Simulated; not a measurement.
# CoSn2, settings compared

Launch command:

```bash
dft run input.yaml --threads 1 --pin off --max-ram 2560MiB --backend cpu --events-out ev --progress --plain --runs-dir out
```

Input:

```yaml
crystal:
  lattice:
    - [-3.196164, 3.196164, 2.740215]
    - [3.196164, -3.196164, 2.740215]
    - [3.196164, 3.196164, -2.740215]
  atoms:
    - { symbol: Sn, position: [0.658, 0.158, 0.816] }
    - { symbol: Sn, position: [0.158, 0.342, 0.5] }
    - { symbol: Sn, position: [0.342, 0.842, 0.184] }
    - { symbol: Sn, position: [0.842, 0.658, 0.5] }
    - { symbol: Co, position: [0.25, 0.25, 0.0] }
    - { symbol: Co, position: [0.75, 0.75, 0.0] }
  symmetry: { tolerance: 0.0003 }
kpoints:
  mp_grid: { grid: [4, 4, 4], shift: [0, 0, 0] }
magnetization:
  spin_polarized: false
scf:
  occupations: { method: fermi_dirac }
hamiltonian:
  pseudopotentials: { kind: paw }
  xc: pbesol
basis:
  ecutwfc: 420
output:
  forces: true
  stress: true
  eigenvalues: true
  write_density: true
  write_potential: true
  elf: true
  volumetric_format: npy
```

Origin of the cell: a database entry, scaled a little.

The smearing width isn't typed, so it takes its default of 0.1 eV.

Output of this run (shortened):

```
SCF iter   1: F=—  HF=-33985.669459 eV  Δρ=1.27e-2  dr2=1.18e-1  defer=2
SCF iter   2: F=—  HF=-33985.659789 eV  Δρ=4.70e-3  dr2=1.80e-2  defer=4
SCF iter   3: F=—  HF=-33985.658690 eV  Δρ=6.86e-4  dr2=6.43e-4  defer=4
SCF iter   4: F=—  HF=-33985.658656 eV  Δρ=1.32e-4  dr2=1.50e-5  defer=4
SCF iter   5: F=—  HF=-33985.658678 eV  Δρ=5.65e-5  dr2=5.44e-6  defer=4
SCF iter   6: F=—  HF=-33985.658676 eV  Δρ=1.77e-5  dr2=3.76e-7  defer=4
SCF iter   7: F=-33985.658676 eV  HF=-33985.658676 eV  Δρ=7.27e-6  dr2=5.83e-8
SCF 1 converged in 7 iterations: F = -33985.658676 eV  dr2 = 5.83e-8
SCF converged after 7 iterations
Free energy (F): -33985.658676 eV
Harris-Foulkes:  -33985.658676 eV  (|F-HF|=5.26e-8)
Internal energy: -33985.525342 eV  (E = F + TS)
E sigma→0 (E₀):  -33985.592009 eV
Entropy (-TS):   -0.133334 eV (-22.222 meV/atom)
Fermi energy:    14.375031 eV
--- Per-component energies (eV) ---
  E_band       = -736.129374
  E_kinetic    = 1661.069409
  E_local      = -9927.041601  (includes V_loc(G=0)·N_el)
  E_nonlocal   = 802.711218
  E_hartree    = 4969.801658
  E_xc         = -1832.002201
  E_vxc        = -796.683624  (∫ρ·V_xc dr)
  E_paw        = -19239.168617  (= ΣΔE_a)
  E_vpaw       = -2415.804940  (= ΣTr[D̂ρ^β])
  E_aug_tail   = 0.000035  (compensation charges beyond the density's cutoff)
  E_ewald      = -10422.411440
  E_core_change = 1.516198  (= ΣΔE_core)
  E_smearing   = -0.133334  (= −TS)
  Σ components = -33985.658676   (vs F -33985.658676, Δ=0.00e0)
--- Forces (eV/Å), atoms counted from 1 ---
  atom   1  Sn     0.555394     0.555394    -0.000000
  atom   2  Sn    -0.555394     0.555394     0.000000
  atom   3  Sn    -0.555394    -0.555394     0.000000
  atom   4  Sn     0.555394    -0.555394     0.000000
  atom   5  Co     0.000000     0.000000     0.000000
  atom   6  Co     0.000000     0.000000     0.000000
  max |Σ_I F_I| component: 1.21e-16 eV/Å
--- Stress (GPa, compression-positive) ---
       -4.671414       0.000000       0.000000
        0.000000      -4.671414       0.000000
        0.000000       0.000000      -5.738419
  P = ⅓ Tr σ = -5.0271 GPa (-50.271 kbar)
```

The same input was run again with these changes:

1. `hamiltonian.hubbard` default → { sites: [{ species: Co, l: d, u_eff: 5.0 }], double_counting: amf }; `hamiltonian.dispersion` default → d3bj
2. `scf.occupations.method` fermi_dirac → tetrahedron_uncorrected; `hamiltonian.hubbard` default → { sites: [{ species: Co, l: d, u_eff: 6.0 }], double_counting: amf }; `hamiltonian.dispersion` default → d3bj
3. `scf.initial_density.chi_scale` default → 0.0; `basis.ecutrho_ratio` default → 4
4. `basis.xc_grid` default → 4; `hamiltonian.xc` pbesol → revpbe; `scf.n_extra_bands` default → 16

```json
{"run": "base", "end": "converged", "SCF iterations": "7", "P (GPa)": "-5.03", "max force component (eV/Å)": "0.555", "moment (μB)": "–", "ΔE(σ→0) (meV/atom)": "0"}
{"run": "1", "end": "converged", "SCF iterations": "14", "P (GPa)": "-8.76", "max force component (eV/Å)": "0.595", "moment (μB)": "–", "ΔE(σ→0) (meV/atom)": "–"}
{"run": "2", "end": "converged", "SCF iterations": "15", "P (GPa)": "-8.29", "max force component (eV/Å)": "0.642", "moment (μB)": "–", "ΔE(σ→0) (meV/atom)": "–"}
{"run": "3", "end": "converged", "SCF iterations": "11", "P (GPa)": "-5.03", "max force component (eV/Å)": "0.555", "moment (μB)": "–", "ΔE(σ→0) (meV/atom)": "0.00"}
{"run": "4", "end": "converged", "SCF iterations": "7", "P (GPa)": "1.80", "max force component (eV/Å)": "0.537", "moment (μB)": "–", "ΔE(σ→0) (meV/atom)": "–"}
```

Energies are compared only where functional, datasets, charge and starting cell are the same.

Caveats of the base run: no spin polarisation, so a magnetic state may lie lower; the k mesh is coarse if the cell is a metal.

Run 4: forces of this functional can be a tenth off on datasets made under PBE.

The base run took 6.5 s on 1 thread of Arm Neoverse V2 (shared host), peak memory 0.39 GiB, from the program's own first density.
